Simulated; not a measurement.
# ThS: pressure against volume

The task here is to estimate one member of a computed series from the others.

Method: DFT PBE, scalar-relativistic.

## The structure to begin with

It takes space group Fm-3m (No. 225, cubic). The conventional cell has a = 5.682 Å, b = 5.682 Å, c = 5.682 Å, α = 90.00°, β = 90.00°, γ = 90.00°. Around Th (site symmetry m-3m) lie 6 S at 2.84 Å. S (site symmetry m-3m) is surrounded by 6 Th at 2.84 Å.

Structure file:

```
Th S
1.0
     0.00000    2.84100    2.84100
     2.84100    0.00000    2.84100
     2.84100    2.84100    0.00000
Th S
1 1
Cartesian
  0.0000 0.0000 0.0000
  2.8410 2.8410 2.8410
```

Structure: COD 9008744, as refined from experiment and not relaxed.

Atoms are numbered in the order of the input: Th1, S2.

The first run:

The input, input.yaml:

```yaml
crystal:
  lattice:
    - [0.0, 2.8026034013, 2.8026034013]
    - [2.8026034013, 0.0, 2.8026034013]
    - [2.8026034013, 2.8026034013, 0.0]
  atoms:
    - { symbol: Th, position: [0.0, 0.0, 0.0] }
    - { symbol: S, position: [0.5, 0.5, 0.5] }
kpoints:
  mp_grid: { grid: [7, 7, 7] }
scf:
  occupations: { method: fermi_dirac, width: 0.03 }
hamiltonian:
  xc: pbe
  pseudopotentials: { kind: all_electron, lapw: { basis_error: 0.001 } }
output:
  forces: true
  stress: true
  eigenvalues: true
```

Command:

```console
$ dft run input.yaml --threads 1 --pin off --max-ram 2048MiB --backend cpu --events-out ev --progress --plain --runs-dir out
```

Among the steps run: Volume × 0.96, LAPW; Volume × 0.96, PAW; Volume × 0.96, crystal datasets; Volume × 0.98, LAPW; Volume × 0.98, PAW; Volume × 1.02, LAPW; Volume × 1.02, PAW; Volume × 1.04, LAPW; Volume × 1.04, PAW; Volume × 1.04, crystal datasets.

One of the session's tables, all rows but one given; the rest of the session is left out.

| method | volume (Å³/atom) | pressure (GPa) |
| --- | --- | --- |
| LAPW | 22.013 | 7.85 |
| LAPW | 22.472 | 4.83 |
| LAPW | 22.931 | 2.11 |
| LAPW | 23.389 | -0.33 |
| LAPW | 23.848 | -2.51 |
| PAW | 22.013 | 7.79 |
| PAW | 22.472 | 4.77 |
| PAW | 22.931 | 2.05 |
| PAW | 23.389 | -0.38 |
| PAW | 23.848 | ? |
| crystal datasets | 22.013 | 7.85 |
| crystal datasets | 22.931 | 2.11 |
| crystal datasets | 23.848 | -2.51 |

Estimate the missing values for PAW, 23.848.

**Answer.** pressure (GPa): -2.57. In the column «pressure (GPa)» it is the lowest.

Caveats from the session: Warnings in the runs' records: gradients without spin orbit, crystal datasets made.

Timing: 13 timed runs behind this (inputs of 2 atoms) took 2 to 9.4 s of wall time each (median 2.2 s), on one thread of AMD EPYC 9R45 (Zen 5). The hosts were shared with other jobs. The program was a development build.
